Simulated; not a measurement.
## LaPd$_{3}$: frozen-core PAW against all-electron methods

```yaml
crystal:
  lattice:
    - [4.22800, 0.00000, 0.00000]
    - [0.00000, 4.22800, 0.00000]
    - [0.00000, 0.00000, 4.18572]
  atoms:
    - { symbol: La, position: [0.00000, 0.00000, 0.00000] }
    - { symbol: Pd, position: [0.00000, 0.50000, 0.50000] }
    - { symbol: Pd, position: [0.50000, 0.00000, 0.50000] }
    - { symbol: Pd, position: [0.50000, 0.50000, 0.00000] }
```

Atoms are numbered in the order listed.

Conventional cell: a = 4.228 Å, b = 4.228 Å, c = 4.186 Å, α = 90.00°, β = 90.00°, γ = 90.00°. La (atom 1) has 12 Pd at 2.97 to 2.99 Å as nearest neighbours. Pd (atom 2) has 4 La at 2.97 Å and 8 Pd at 2.97 to 2.99 Å as nearest neighbours. Pd (atom 4) is surrounded by 8 Pd at 2.97 Å and 4 La at 2.99 Å.

The geometry is COD entry 1523422, unchecked; take it as a test cell. The listed cell was then made from it by scaling, straining or moving an atom.

Spin polarisation is left out, and whether a magnetic state lies lower isn't shown here.

No spin–orbit coupling, which matters for the heavy atoms here.

All numbers are computed: DFT, PBEsol, PAW with the program's default frozen-core files, scalar-relativistic; DFT, PBEsol, all-electron PAW with datasets made for the crystal, scalar-relativistic; DFT, PBEsol, all-electron LAPW, scalar-relativistic.

For PAW: a Γ-centred 9×9×9 k mesh, Fermi–Dirac smearing of 0.03 eV, cutoff 420 eV, no spin polarisation; the PAW files were made with PBE, and the program remakes their frozen cores for this functional. The crystal-made all-electron datasets (AE datasets) take a cutoff of 260 eV at this cell. LAPW targets a basis error of 1 meV/atom. The runs share mesh, smearing and spin set-up. Plane-wave (PAW) pressures include the program's estimate of the Pulay term.

Stress and pressure are positive in compression.

Spin–orbit coupling is left out, which moves gradients at and beside heavy atoms by some per cent and at worst by a factor of two.

In a metal, gradients converge slowly with the k mesh: the values move by tens of per cent from one mesh to another, at times in sign, so only the comparison on one mesh counts.

| quantity | PAW | AE datasets | LAPW |
| --- | --- | --- | --- |
| pressure (GPa) | -5.25 | -5.27 | -5.27 |
| stress xx (GPa) | -5.42 | -5.43 | -5.44 |
| stress zz (GPa) | -4.93 | -4.94 | -4.95 |
| largest principal field gradient Vzz at La1 (10²¹ V/m²) | 0.80 | 0.80 | – |
| largest principal field gradient Vzz at Pd2 (10²¹ V/m²) | -11.06 | -10.88 | – |
| largest principal field gradient Vzz at Pd4 (10²¹ V/m²) | -10.32 | -10.15 | – |

PAW's pressure differs from the LAPW value by +0.02 GPa. Datasets made for the crystal and LAPW share parts of one code, so their agreement isn't an independent check.

Cost: 3 timed runs behind this (inputs of 4 atoms) needed 16 s to 2.3 min of wall time each, on one thread of Arm Neoverse V1. Launch command: `dft run input.yaml --threads 1 --pin off --max-ram 4096MiB --backend cpu --events-out ev --progress --plain --runs-dir out`. The hosts were shared with other jobs. The program was a development build.
